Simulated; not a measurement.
# WN₂: a line through a two-coordinate scan

Aim: follow the energy of WN2 (P6_3/mmc, No. 194; 6 atoms in the cell) along one coordinate, amplitude of mode 18 (1094 cm⁻¹), with the other held at normal strain along z = 2.33 %.

Method: DFT PBE, scalar-relativistic, plane waves, PAW.

19 further runs of the same task are left out: 1 that didn't finish, 18 set aside as unsound or not needed. Runs told in other sessions of the task aren't counted.

## Step 1: Starting point

The structure is hexagonal, space group P6_3/mmc (No. 194). Conventional cell: a = 2.931 Å, b = 2.931 Å, c = 7.786 Å, α = 90.00°, β = 90.00°, γ = 120.00°. W (site symmetry -6m2) is surrounded by 6 N at 2.10 Å. N (site symmetry 3m) is surrounded by 1 N at 1.41 Å and 3 W at 2.10 Å.

Structure file:

```cif
data_structure
_symmetry_space_group_name_H-M 'P 1'
_symmetry_Int_Tables_number 1
_cell_length_a 2.9311
_cell_length_b 2.9311
_cell_length_c 7.7858
_cell_angle_alpha 90.000
_cell_angle_beta 90.000
_cell_angle_gamma 120.000
_cell_volume 57.93
loop_
_atom_site_label
_atom_site_type_symbol
_atom_site_fract_x
_atom_site_fract_y
_atom_site_fract_z
_atom_site_occupancy
W1 W 0.33333 0.66667 0.75000 1
W2 W 0.66667 0.33333 0.25000 1
N1 N 0.00000 0.00000 0.90964 1
N2 N 0.00000 0.00000 0.09036 1
N3 N 0.00000 0.00000 0.40964 1
N4 N 0.00000 0.00000 0.59036 1
```

It goes back to an entry of the Materials Project, which need not be the stable form.

This cell was relaxed beforehand with the same method: volume 9.65 Å³/atom, gap on the mesh 1.27 eV.

## Step 2: What is varied

The energy is mapped over a normal mode and a strain (zone-centre modes of the cell shown) (x along [1 0 0], y along [1 2 0], z along [0 0 1] of the conventional cell).

The axes are (1) amplitude of mode 18 (1094 cm⁻¹), largest displacement in the unstrained cell: 7 values from −0.06 Å; (2) normal strain along z: 7 values from −7.00 %.

Nothing else is relaxed (the pattern is fixed in fractional coordinates). Energies count from the relaxed high-symmetry cell. Points are written as (first, second).

The modes come from a phonon run on the reference cell, made beforehand.

Displacement patterns for an amplitude of 1 (Å):

| atom | x1 | y1 | z1 |
| --- | --- | --- | --- |
| W1 | 0.000 | 0.000 | 0.000 |
| W2 | 0.000 | 0.000 | 0.000 |
| N3 | 0.000 | 0.000 | 1.000 |
| N4 | 0.000 | 0.000 | -1.000 |
| N5 | 0.000 | 0.000 | 1.000 |
| N6 | 0.000 | 0.000 | -1.000 |

## Step 3: Point (−0.06 Å, 2.33 %)

Contents of input.yaml:

```yaml
crystal:
  lattice:
    - [2.9311249841, 0.0, 0.0]
    - [-1.4655624921, 2.5384286979, 0.0]
    - [0.0, 0.0, 7.9672009322]
  atoms:
    - { symbol: W, position: [0.3333333333, 0.6666666667, 0.75] }
    - { symbol: W, position: [0.6666666667, 0.3333333333, 0.25] }
    - { symbol: "N", position: [0.0, 0.0, 0.9019372779] }
    - { symbol: "N", position: [0.0, 0.0, 0.0980627221] }
    - { symbol: "N", position: [0.0, 0.0, 0.4019372779] }
    - { symbol: "N", position: [0.0, 0.0, 0.5980627221] }
basis:
  ecutwfc: 520.0
kpoints:
  mp_grid: { grid: [12, 12, 4] }
hamiltonian:
  xc: pbe
  pseudopotentials: { kind: paw, paw: { folder: soft_1 } }
scf:
  occupations: { method: gaussian, width: 0.05 }
output:
  forces: true
  stress: true
  eigenvalues: true
```

Run with:

```bash
dft run input.yaml --threads 2 --pin off --max-ram 4096MiB --backend cpu --events-out ev --progress --plain --runs-dir out
```

The log of the run, cut to the lines that bear on the results:

```text
Warning: RAYON_NUM_THREADS=2 ignored (pool sized by the plan → 2); use --threads N
[...]
Pseudopotentials: kind: paw
Pseudopotential: W, paw, valence charge 14, recommended cutoff 420 eV (normal), <dir>
Pseudopotential: N, paw, valence charge 5, recommended cutoff 420 eV (normal), <dir>
Functional definition: PBE
[...]
Crystal: 6 atoms, lattice volume = 59.280 Å³
Basis set: ecut = 520 eV, 1625 PW (Γ), exchange–correlation on 48×48×120 points (8 copies of the dense FFT grid, shifted against one another)
Bands: 30, of which v1, the nominal top of the filled ones, is band 24 counted from 1 (23 counted from 0)
Symmetry: 24 space group operations
Space group: P63/mmc (ITA 194), of the structure as read, at distance tolerance 3.9e-5 Å
k-points: 57 of 576
[...]
SCF iter   1: F=—  HF=-22310.416588 eV  |F-HF|=—  |Δ(HF+E_count)|=         —  Δρ=1.07e-1  dr2=4.88e0  ethr=3.10e-3  ⟨swp⟩=6.0  Hψ=7437  notcnv=0
[...]
SCF iter   8: F=-22309.000173 eV  HF=-22309.000173 eV  |F-HF|=1.56e-9  |Δ(HF+E_count)|=   1.98e-7  Δρ=1.98e-6  dr2=1.38e-9  ethr=1.42e-10  ⟨swp⟩=2.1  Hψ=5824  notcnv=0
[...]
SCF converged after 8 iterations
Free energy (F): -22309.000173 eV
[...]
E sigma→0 (E₀):  -22309.000173 eV
Fermi energy:    16.773961 eV
[...]
--- Forces (eV/Å), atoms counted from 1 ---
  atom   1  W      0.00000000     0.00000000     0.00000000
  atom   2  W      0.00000000    -0.00000000     0.00000000
  atom   3  N     -0.00000000     0.00000000     2.47586037
  atom   4  N      0.00000000    -0.00000000    -2.47586037
  atom   5  N      0.00000000    -0.00000000     2.47586037
  atom   6  N     -0.00000000     0.00000000    -2.47586037
[...]
--- Stress (GPa, compression-positive) ---
        3.688641       0.000000       0.000000
       -0.000000       3.688641       0.000000
        0.000000       0.000000     -17.481179
  P = ⅓ Tr σ = -3.3680 GPa (-33.680 kbar)
--- Band table (eV; the first three rows and the last of 57) ---
[...]
```

Wall time 7.8 s (2 threads of Arm Neoverse N1, shared host); peak memory 0.4 GiB.

That is 0.45 eV from the zero.

## Step 4: The run at (−0.02 Å, 2.33 %)

Changes to input.yaml since step 3:

```diff
@@ -8,6 +8,6 @@
     - { symbol: W, position: [0.6666666667, 0.3333333333, 0.25] }
-    - { symbol: "N", position: [0.0, 0.0, 0.9019372779] }
-    - { symbol: "N", position: [0.0, 0.0, 0.0980627221] }
-    - { symbol: "N", position: [0.0, 0.0, 0.4019372779] }
-    - { symbol: "N", position: [0.0, 0.0, 0.5980627221] }
+    - { symbol: "N", position: [0.0, 0.0, 0.9070748413] }
+    - { symbol: "N", position: [0.0, 0.0, 0.0929251587] }
+    - { symbol: "N", position: [0.0, 0.0, 0.4070748413] }
+    - { symbol: "N", position: [0.0, 0.0, 0.5929251587] }
 basis:
```

Run with:

```bash
dft run input.yaml --threads 2 --pin off --max-ram 4096MiB --backend cpu --events-out ev --progress --plain --runs-dir out
```

The log of the run, cut to the lines that bear on the results:

```text
[...]
SCF converged after 8 iterations
Free energy (F): -22309.299985 eV
[...]
E sigma→0 (E₀):  -22309.299985 eV
Fermi energy:    17.007102 eV
[...]
--- Forces (eV/Å), atoms counted from 1 ---
  atom   1  W      0.00000000     0.00000000     0.00000000
  atom   2  W     -0.00000000    -0.00000000     0.00000000
  atom   3  N      0.00000000     0.00000000     1.10581242
  atom   4  N     -0.00000000    -0.00000000    -1.10581242
  atom   5  N     -0.00000000    -0.00000000     1.10581242
  atom   6  N      0.00000000     0.00000000    -1.10581242
[...]
--- Stress (GPa, compression-positive) ---
       -1.453410       0.000000       0.000000
       -0.000000      -1.453410       0.000000
        0.000000       0.000000     -21.747248
  P = ⅓ Tr σ = -8.2180 GPa (-82.180 kbar)
--- Band table (eV; the first three rows and the last of 57) ---
[...]
```

Run time: 7.7 s. Hardware: 2 threads of Arm Neoverse N1, shared host; peak memory 0.4 GiB.

That is 0.15 eV from the zero.

## Step 5: The run at (0.00 Å, 2.33 %)

Changes to input.yaml since step 4:

```diff
@@ -8,6 +8,6 @@
     - { symbol: W, position: [0.6666666667, 0.3333333333, 0.25] }
-    - { symbol: "N", position: [0.0, 0.0, 0.9070748413] }
-    - { symbol: "N", position: [0.0, 0.0, 0.0929251587] }
-    - { symbol: "N", position: [0.0, 0.0, 0.4070748413] }
-    - { symbol: "N", position: [0.0, 0.0, 0.5929251587] }
+    - { symbol: "N", position: [0.0, 0.0, 0.909643623] }
+    - { symbol: "N", position: [0.0, 0.0, 0.090356377] }
+    - { symbol: "N", position: [0.0, 0.0, 0.409643623] }
+    - { symbol: "N", position: [0.0, 0.0, 0.590356377] }
 basis:
```

Run with:

```bash
dft run input.yaml --threads 2 --pin off --max-ram 4096MiB --backend cpu --events-out ev --progress --plain --runs-dir out
```

The log of the run, cut to the lines that bear on the results:

```text
Warning: RAYON_NUM_THREADS=2 ignored (pool sized by the plan → 2); use --threads N
[...]
Pseudopotentials: kind: paw
Pseudopotential: W, paw, valence charge 14, recommended cutoff 420 eV (normal), <dir>
Pseudopotential: N, paw, valence charge 5, recommended cutoff 420 eV (normal), <dir>
Functional definition: PBE
[...]
Crystal: 6 atoms, lattice volume = 59.280 Å³
Basis set: ecut = 520 eV, 1625 PW (Γ), exchange–correlation on 48×48×120 points (8 copies of the dense FFT grid, shifted against one another)
Bands: 30, of which v1, the nominal top of the filled ones, is band 24 counted from 1 (23 counted from 0)
Symmetry: 24 space group operations
Space group: P63/mmc (ITA 194), of the structure as read, at distance tolerance 3.9e-5 Å
k-points: 57 of 576
[...]
SCF iter   1: F=—  HF=-22310.639444 eV  |F-HF|=—  |Δ(HF+E_count)|=         —  Δρ=1.01e-1  dr2=4.50e0  ethr=3.10e-3  ⟨swp⟩=6.0  Hψ=7484  notcnv=0
[...]
SCF iter   8: F=-22309.354853 eV  HF=-22309.354853 eV  |F-HF|=1.26e-9  |Δ(HF+E_count)|=   1.54e-7  Δρ=1.42e-6  dr2=6.28e-10  ethr=1.03e-10  ⟨swp⟩=2.1  Hψ=5801  notcnv=0
[...]
SCF converged after 8 iterations
Free energy (F): -22309.354853 eV
[...]
E sigma→0 (E₀):  -22309.354853 eV
Fermi energy:    17.159576 eV
[...]
--- Forces (eV/Å), atoms counted from 1 ---
  atom   1  W      0.00000000     0.00000000     0.00000000
  atom   2  W     -0.00000000    -0.00000000     0.00000000
  atom   3  N      0.00000000     0.00000000     0.20592893
  atom   4  N     -0.00000000    -0.00000000    -0.20592893
  atom   5  N     -0.00000000    -0.00000000     0.20592893
  atom   6  N      0.00000000     0.00000000    -0.20592893
[...]
--- Stress (GPa, compression-positive) ---
       -3.689878      -0.000000       0.000000
       -0.000000      -3.689878       0.000000
        0.000000       0.000000     -21.407042
  P = ⅓ Tr σ = -9.5956 GPa (-95.956 kbar)
--- Band table (eV; the first three rows and the last of 57) ---
[...]
```

Wall time 7.5 s (2 threads of Arm Neoverse N1, shared host); peak memory 0.39 GiB.

On the map this point reads 0.09 eV.

## Step 6: The run at (0.02 Å, 2.33 %)

Changes to input.yaml since step 5:

```diff
@@ -8,6 +8,6 @@
     - { symbol: W, position: [0.6666666667, 0.3333333333, 0.25] }
-    - { symbol: "N", position: [0.0, 0.0, 0.909643623] }
-    - { symbol: "N", position: [0.0, 0.0, 0.090356377] }
-    - { symbol: "N", position: [0.0, 0.0, 0.409643623] }
-    - { symbol: "N", position: [0.0, 0.0, 0.590356377] }
+    - { symbol: "N", position: [0.0, 0.0, 0.9122124047] }
+    - { symbol: "N", position: [0.0, 0.0, 0.0877875953] }
+    - { symbol: "N", position: [0.0, 0.0, 0.4122124047] }
+    - { symbol: "N", position: [0.0, 0.0, 0.5877875953] }
 basis:
```

Run with:

```bash
dft run input.yaml --threads 2 --pin off --max-ram 4096MiB --backend cpu --events-out ev --progress --plain --runs-dir out
```

The log of the run, cut to the lines that bear on the results:

```text
[...]
SCF converged after 7 iterations
Free energy (F): -22309.328468 eV
[...]
E sigma→0 (E₀):  -22309.328468 eV
Fermi energy:    17.308338 eV
[...]
--- Forces (eV/Å), atoms counted from 1 ---
  atom   1  W      0.00000000     0.00000000     0.00000000
  atom   2  W     -0.00000000    -0.00000000     0.00000000
  atom   3  N      0.00000000     0.00000000    -0.88595452
  atom   4  N     -0.00000000    -0.00000000     0.88595452
  atom   5  N     -0.00000000    -0.00000000    -0.88595452
  atom   6  N      0.00000000     0.00000000     0.88595452
[...]
--- Stress (GPa, compression-positive) ---
       -5.686247      -0.000000       0.000000
        0.000000      -5.686247       0.000000
        0.000000       0.000000     -19.062159
  P = ⅓ Tr σ = -10.1449 GPa (-101.449 kbar)
--- Band table (eV; the first three rows and the last of 57) ---
[...]
```

Wall time 6.3 s (2 threads of Arm Neoverse N1, shared host); peak memory 0.39 GiB.

Energy on the map's scale: 0.12 eV.

## Step 7: Point (0.04 Å, 2.33 %)

Changes to input.yaml since step 6:

```diff
@@ -8,6 +8,6 @@
     - { symbol: W, position: [0.6666666667, 0.3333333333, 0.25] }
-    - { symbol: "N", position: [0.0, 0.0, 0.9122124047] }
-    - { symbol: "N", position: [0.0, 0.0, 0.0877875953] }
-    - { symbol: "N", position: [0.0, 0.0, 0.4122124047] }
-    - { symbol: "N", position: [0.0, 0.0, 0.5877875953] }
+    - { symbol: "N", position: [0.0, 0.0, 0.9147811864] }
+    - { symbol: "N", position: [0.0, 0.0, 0.0852188136] }
+    - { symbol: "N", position: [0.0, 0.0, 0.4147811864] }
+    - { symbol: "N", position: [0.0, 0.0, 0.5852188136] }
 basis:
```

Run with:

```bash
dft run input.yaml --threads 2 --pin off --max-ram 4096MiB --backend cpu --events-out ev --progress --plain --runs-dir out
```

The log of the run, cut to the lines that bear on the results:

```text
Warning: RAYON_NUM_THREADS=2 ignored (pool sized by the plan → 2); use --threads N
[...]
Pseudopotentials: kind: paw
Pseudopotential: W, paw, valence charge 14, recommended cutoff 420 eV (normal), <dir>
Pseudopotential: N, paw, valence charge 5, recommended cutoff 420 eV (normal), <dir>
Functional definition: PBE
[...]
Crystal: 6 atoms, lattice volume = 59.280 Å³
Basis set: ecut = 520 eV, 1625 PW (Γ), exchange–correlation on 48×48×120 points (8 copies of the dense FFT grid, shifted against one another)
Bands: 30, of which v1, the nominal top of the filled ones, is band 24 counted from 1 (23 counted from 0)
Symmetry: 24 space group operations
Space group: P63/mmc (ITA 194), of the structure as read, at distance tolerance 3.9e-5 Å
k-points: 57 of 576
[...]
SCF iter   1: F=—  HF=-22310.401580 eV  |F-HF|=—  |Δ(HF+E_count)|=         —  Δρ=9.72e-2  dr2=4.33e0  ethr=3.10e-3  ⟨swp⟩=6.0  Hψ=7509  notcnv=0
[...]
SCF iter   7: F=-22309.203367 eV  HF=-22309.203366 eV  |F-HF|=3.08e-8  |Δ(HF+E_count)|=   9.78e-7  Δρ=6.12e-6  dr2=9.35e-9  ethr=2.08e-10  ⟨swp⟩=9.1  Hψ=7493  notcnv=0
[...]
SCF converged after 7 iterations
Free energy (F): -22309.203367 eV
[...]
E sigma→0 (E₀):  -22309.203367 eV
Fermi energy:    17.338621 eV
[...]
--- Forces (eV/Å), atoms counted from 1 ---
  atom   1  W      0.00000000     0.00000000     0.00000000
  atom   2  W     -0.00000000     0.00000000     0.00000000
  atom   3  N      0.00000000     0.00000000    -2.21388183
  atom   4  N     -0.00000000    -0.00000000     2.21388183
  atom   5  N     -0.00000000    -0.00000000    -2.21388183
  atom   6  N      0.00000000     0.00000000     2.21388183
[...]
--- Stress (GPa, compression-positive) ---
       -7.428504      -0.000000       0.000000
       -0.000000      -7.428504       0.000000
        0.000000       0.000000     -14.414399
  P = ⅓ Tr σ = -9.7571 GPa (-97.571 kbar)
--- Band table (eV; the first three rows and the last of 57) ---
[...]
```

Wall time 6.7 s (2 threads of Arm Neoverse N1, shared host); peak memory 0.39 GiB.

On the map this point reads 0.24 eV.

## Step 8: The run at (0.06 Å, 2.33 %)

Changes to input.yaml since step 7:

```diff
@@ -8,6 +8,6 @@
     - { symbol: W, position: [0.6666666667, 0.3333333333, 0.25] }
-    - { symbol: "N", position: [0.0, 0.0, 0.9147811864] }
-    - { symbol: "N", position: [0.0, 0.0, 0.0852188136] }
-    - { symbol: "N", position: [0.0, 0.0, 0.4147811864] }
-    - { symbol: "N", position: [0.0, 0.0, 0.5852188136] }
+    - { symbol: "N", position: [0.0, 0.0, 0.9173499681] }
+    - { symbol: "N", position: [0.0, 0.0, 0.0826500319] }
+    - { symbol: "N", position: [0.0, 0.0, 0.4173499681] }
+    - { symbol: "N", position: [0.0, 0.0, 0.5826500319] }
 basis:
```

Run with:

```bash
dft run input.yaml --threads 2 --pin off --max-ram 4096MiB --backend cpu --events-out ev --progress --plain --runs-dir out
```

The log of the run, cut to the lines that bear on the results:

```text
Warning: RAYON_NUM_THREADS=2 ignored (pool sized by the plan → 2); use --threads N
[...]
Pseudopotentials: kind: paw
Pseudopotential: W, paw, valence charge 14, recommended cutoff 420 eV (normal), <dir>
Pseudopotential: N, paw, valence charge 5, recommended cutoff 420 eV (normal), <dir>
Functional definition: PBE
[...]
Crystal: 6 atoms, lattice volume = 59.280 Å³
Basis set: ecut = 520 eV, 1625 PW (Γ), exchange–correlation on 48×48×120 points (8 copies of the dense FFT grid, shifted against one another)
Bands: 30, of which v1, the nominal top of the filled ones, is band 24 counted from 1 (23 counted from 0)
Symmetry: 24 space group operations
Space group: P63/mmc (ITA 194), of the structure as read, at distance tolerance 3.9e-5 Å
k-points: 57 of 576
[...]
SCF iter   1: F=—  HF=-22310.116693 eV  |F-HF|=—  |Δ(HF+E_count)|=         —  Δρ=9.53e-2  dr2=4.28e0  ethr=3.10e-3  ⟨swp⟩=6.0  Hψ=7500  notcnv=0
[...]
SCF iter   7: F=-22308.958066 eV  HF=-22308.958066 eV  |F-HF|=2.69e-8  |Δ(HF+E_count)|=   8.13e-7  Δρ=5.57e-6  dr2=7.27e-9  ethr=2.08e-10  ⟨swp⟩=10.5  Hψ=7658  notcnv=0
[...]
SCF converged after 7 iterations
Free energy (F): -22308.958066 eV
[...]
E sigma→0 (E₀):  -22308.958066 eV
Fermi energy:    17.322913 eV
[...]
--- Forces (eV/Å), atoms counted from 1 ---
  atom   1  W      0.00000000     0.00000000     0.00000000
  atom   2  W     -0.00000000     0.00000000     0.00000000
  atom   3  N      0.00000000     0.00000000    -3.83286872
  atom   4  N     -0.00000000     0.00000000     3.83286872
  atom   5  N     -0.00000000     0.00000000    -3.83286872
  atom   6  N      0.00000000     0.00000000     3.83286872
[...]
--- Stress (GPa, compression-positive) ---
       -8.902454       0.000000       0.000000
        0.000000      -8.902454       0.000000
        0.000000       0.000000      -7.116029
  P = ⅓ Tr σ = -8.3070 GPa (-83.070 kbar)
--- Band table (eV; the first three rows and the last of 57) ---
[...]
```

Run time: 6.9 s. Hardware: 2 threads of Arm Neoverse N1, shared host; peak memory 0.4 GiB.

Energy on the map's scale: 0.49 eV.

## Step 9: The line in numbers

```
amplitude of mode 18 (1094 cm⁻¹), largest displacement in the unstrained cell (Å)  step  energy (eV)  slope (eV per Å)  pressure (GPa)  band gap on the k-mesh (eV)  largest force on an atom (eV/Å)
                                                                            −0.06     3         0.45             −10.1            −3.4                         0.58                             2.48
                                                                            −0.04     –         0.27              −7.6            −6.1                         0.86                             1.85
                                                                            −0.02     4         0.15              −4.5            −8.2                         0.95                             1.11
                                                                             0.00     5         0.09              −0.8            −9.6                         1.02                             0.21
                                                                             0.02     6         0.12               3.6           −10.1                         1.05                             0.89
                                                                             0.04     7         0.24               9.1            −9.8                         0.81                             2.21
                                                                             0.06     8         0.49              15.7            −8.3                         0.45                             3.83
```

Energies count from the relaxed high-symmetry cell. Rows without a step come from runs not printed here or follow by symmetry. Slopes come from the forces (and the stress, where the cell changes), not from differences of energies.

In words: The lowest point computed on the line is at 0.00 Å, 0.09 eV from the zero. A fit to energies and slopes at the lowest point and its two neighbours puts the minimum at 0.004 Å, with a curvature of about 210 eV per Å². The highest point computed, at 0.06 Å, lies 0.40 eV above the lowest. This is one cut through a surface in two coordinates; the map's lowest point lies off it. These runs have no spin-orbit coupling; with W it would split and shift bands.

These are semilocal Kohn-Sham gaps, which aren't the measured quantity. Such gaps usually fall short of the measured ones.
